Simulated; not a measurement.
The system is AgO.

```
Ag O
1.0
     0.00000    2.30755    2.30755
     2.30755    0.00000    2.30755
     2.30755    2.30755    0.00000
Ag O
1 1
Direct
  0.00000 0.00000 0.00000
  0.75000 0.75000 0.75000
```

The cell isn't the ideal one: volume scaled by 0.88.

* Program: an electronic-structure code
* Task: relaxation of cell and atoms
* Functional: BLYP
* Dispersion: D4
* Potentials or basis: all-electron LAPW, scalar-relativistic
* Basis error allowed: 0.001 eV/atom
* k mesh: 10 × 10 × 10
* Occupations: gaussian, width 0.01 eV
* Spin: no spin polarisation

At the start: volume 12.29 Å³/atom.

**Question.** How do energy, volume and symmetry change on relaxing?

**Answer.** Over 6 steps the energy falls by 385.6 meV/atom and the volume is 15.84 Å³/atom (+28.9 %); space group F-43m (No. 216, to 0.05 Å).

The path:
| step | energy change (eV) | largest force (eV/Å) | volume (Å³) |
| --- | --- | --- | --- |
| 1 | 0.0000 | 0.0000 | 24.57 |
| 2 | -0.6435 | 0.0000 | 28.35 |
| 3 | -0.7554 | 0.0000 | 30.42 |
| 4 | -0.7707 | 0.0000 | 31.43 |
| 5 | -0.7713 | 0.0000 | 31.67 |
| 6 | -0.7713 | 0.0000 | 31.67 |

Final structure:
```
CELL_PARAMETERS angstrom
0.00000 2.51115 2.51115
2.51115 0.00000 2.51115
2.51115 2.51115 0.00000
ATOMIC_POSITIONS crystal
Ag 0.00000 0.00000 0.00000
O 0.75000 0.75000 0.75000
```

Caveat: the volume moved by over 15 %.

Run time: the BLYP+D4 cell relaxation behind this (2 atoms in its input) took 94 s on one thread of Arm Neoverse V1, with a peak memory of 0.34 GiB. Command: `dft run input.yaml --threads 1 --pin off --max-ram 3072MiB --backend cpu --events-out ev --progress --plain --runs-dir out`. The host was shared with other jobs. The program was a development build.
